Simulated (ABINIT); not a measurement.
Input of an ABINIT 10.8.3 (patched build) run:

Contents of run.abi:

```
# Datasets
ndtset 3

# Pseudopotentials
pp_dirpath "./"
pseudos "Cl.upf, O.upf, Li.upf"

# Structure
acell 3*1.0
rprim
     7.2521538549     0.0000000000     0.0000000000
     0.0000000000     7.2521538549     0.0000000000
     0.0000000000     0.0000000000     7.2521538549
ntypat 3
znucl 17 8 3
natom 5
typat 1 2 3 3 3
chkprim 0
chksymtnons 0
tolsym 1.0e-6
xred
            0.0            0.0            0.0
            1/2            1/2            1/2
            1/2            1/2            0.0
            1/2            0.0            1/2
            0.0            1/2            1/2

# Plane-wave basis
ecut 42.0
ecutsm 0.5

# k points
ngkpt 6 6 6
nshiftk 1
shiftk 0.5 0.5 0.5

# Exchange and correlation
ixc -116133

# Bands and occupations
nband 11
occopt 1

# SCF cycle
nstep 80
diemac 6.0

# Output
prteig 0
prtebands 0
prtwf 0
prtden 0
prtpot 0

# Dataset 1: ground state
kptopt1 1
tolvrs1 1.0e-15
prtwf1 1

# Dataset 2: derivatives of the wave functions by k
iscf2 -3
rfelfd2 2
rfdir2 1 1 1
getwfk2 1
kptopt2 2
nqpt2 1
qpt2 0.0 0.0 0.0
tolwfr2 1.0e-18
prtwf2 1

# Dataset 3: response at q = 0 to electric field
rfelfd3 3
rfdir3 1 1 1
getwfk3 1
getddk3 2
kptopt3 2
nqpt3 1
qpt3 0.0 0.0 0.0
tolvrs3 1.0e-9
```

The input mrgddb.in:

```
merged_DDB
Li3ClO
2
runo_DS1_DDB
runo_DS3_DDB
```

File anaddb.abi:

```
ddb_filepath "merged_DDB"
output_file "anaddb.abo"
outdata_prefix "ana"
asr 2
chneut 1
dipdip 1
dieflag 2
enunit 0
```

Potentials or basis: PseudoDojo NC SR PBEsol v0.4.1 standard.

Command:

```console
$ abinit run.abi > log 2>&1
$ mrgddb < mrgddb.in > mrgddb.log 2>&1
$ anaddb anaddb.abi > anaddb.log 2>&1
```

**Question.** Predict the electronic dielectric tensor (diagonal).

**Answer.** 3.23.

**Question.** Predict the Born charges (mean of the diagonal).

**Answer.** Cl -1.26; O -2.03; Li +1.10 e.

**Question.** Predict the pressure.

**Answer.** 0.0 GPa.

Born effective charge tensors (e):
atom 1, Cl
```
-1.26  0.00  0.00
 0.00 -1.26  0.00
 0.00  0.00 -1.26
```
atom 2, O
```
-2.03  0.00  0.00
 0.00 -2.03  0.00
 0.00  0.00 -2.03
```
atom 3, Li
```
1.15 0.00 0.00
0.00 1.15 0.00
0.00 0.00 1.00
```
atom 4, Li
```
1.15 0.00 0.00
0.00 1.00 0.00
0.00 0.00 1.15
```
atom 5, Li
```
1.00 0.00 0.00
0.00 1.15 0.00
0.00 0.00 1.15
```

Timing: the ABINIT run behind this (5 atoms in its input) took 5.5 min on one thread of AMD EPYC 9R45 (Zen 5). The host was shared with other jobs, which can slow a run.
